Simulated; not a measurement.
## MnS: the effect of Hubbard term

Crystal: MnS.

```
Mn S
1.0
     0.00000    2.47346    2.47346
     2.47346    0.00000    2.47346
     2.47346    2.47346    0.00000
Mn S
1 1
Direct
  0.00000 0.00000 0.00000
  0.75000 0.75000 0.75000
```

The cell is a database's computed one.

Alike in all runs:

```yaml
Program: an electronic-structure code
Task: density of states
Functional: PBEsol
Potentials_or_basis: all-electron LAPW, scalar-relativistic
Cutoff: 344 eV (chosen from the basis error)
Basis_error_allowed: 0.001 eV/atom
k_mesh: 9 × 9 × 9
Occupations: fermi-dirac, width 0.05 eV
Spin: collinear spin, ferromagnetic start
Starting_moments: "[4.0, 0.0] μB"
```

```csv
Hubbard term,pressure (GPa),moment (μB)
none,-3.0,0.24
Mn d U = 2 eV,?,?
Mn d U = 4 eV,48.7,4.47
Mn d U = 6 eV,61.9,4.88
Mn d U = 8 eV,68.0,4.97
```

**Question.** What does the run with Hubbard term Mn d U = 2 eV give?

**Answer.** Pressure 34.6 GPa; moment 3.93 μB.

Worked out: A parabola through the other rows of the pressure, of slope 12.9 GPa per eV there, gives 26.8 GPa, against the run's 34.6. A parabola through the other rows of the moment, of slope 1.02 μB per eV there, gives 2.74 μB, against the run's 3.93.

Caveats: the magnetic state may not be the lowest (some runs); the pressure on the cell as given is tens of GPa (some runs); U is the effective U less J, on atomic orbitals that reach past the spheres (some runs); a cell with one magnetic atom can't hold antiferromagnetic order, which such compounds often take (some runs); the moment fell far below its start of 4 μB, so a state of higher moment may lie lower in energy (some runs); semilocal functionals often make such compounds metallic where correlation or magnetic order opens a gap, which also shifts bond lengths (some runs); the starting moments weren't kept (some runs).

Run times: 5 timed runs behind this (inputs of 2 atoms) needed 17 to 79 s of wall time each (median 20 s), on 2 threads of Arm Neoverse V2. Launch command: `dft run input.yaml --threads 2 --pin off --max-ram 6144MiB --backend cpu --events-out ev --progress --plain --runs-dir out`. The hosts were shared, and the program was a development build.
